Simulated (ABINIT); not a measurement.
Runs of ABINIT 10.8.3 (patched build) on ScS. Symmetry: Fm-3m, No. 225, cubic system. The conventional cell has a = 5.166 Å, b = 5.166 Å, c = 5.166 Å, α = 90.00°, β = 90.00°, γ = 90.00°. Sc (site symmetry m-3m) has 6 S at 2.58 Å as nearest neighbours. S (site symmetry m-3m) has 6 Sc at 2.58 Å as nearest neighbours. 

```tsv
task	level	potentials or basis	cutoff (eV)	fine-grid cutoff	dispersion computed by	V0 of scaled cells (Å³/atom)	B0 (GPa)
equation of state	PBEsol	JTH PAW PBE v2.0	408	816.342 eV	-	(a)	109
equation of state	BLYP+D3	JTH PAW PBE v2.0	544	1088.46 eV	-	18.01	96
equation of state	revPBE+D3	JTH PAW PBE v2.0	544	1088.46 eV	-	17.45	(b)
equation of state	revPBE+D4	JTH PAW PBE v2.0	544	1088.46 eV	dftd4 4.3.1	(c)	108
```

Alike in all rows: no spin polarisation; cell as given; k mesh 9 × 9 × 9; smearing fermi-dirac 0.05 eV.

Problem. Estimate the missing entries.

Solution. (a) 17.09; (b) 103; (c) 16.93.

Caveats: pressures at fixed basis lie under the slope of the energies; the PAW data sets were made with another functional, which shifts forces and pressure a little.

Runs at the PBE level aren't shown here.

Wall time of the runs with 2 atoms in the input: PBEsol equation of state, 91 s; revPBE+D3 equation of state, 1.8 min; BLYP+D3 equation of state, 1.9 min; revPBE+D4 equation of state, 2.5 min. They ran on one thread of Arm Neoverse V1. This isn't a like-for-like benchmark. The hosts were shared, so the times are rough.
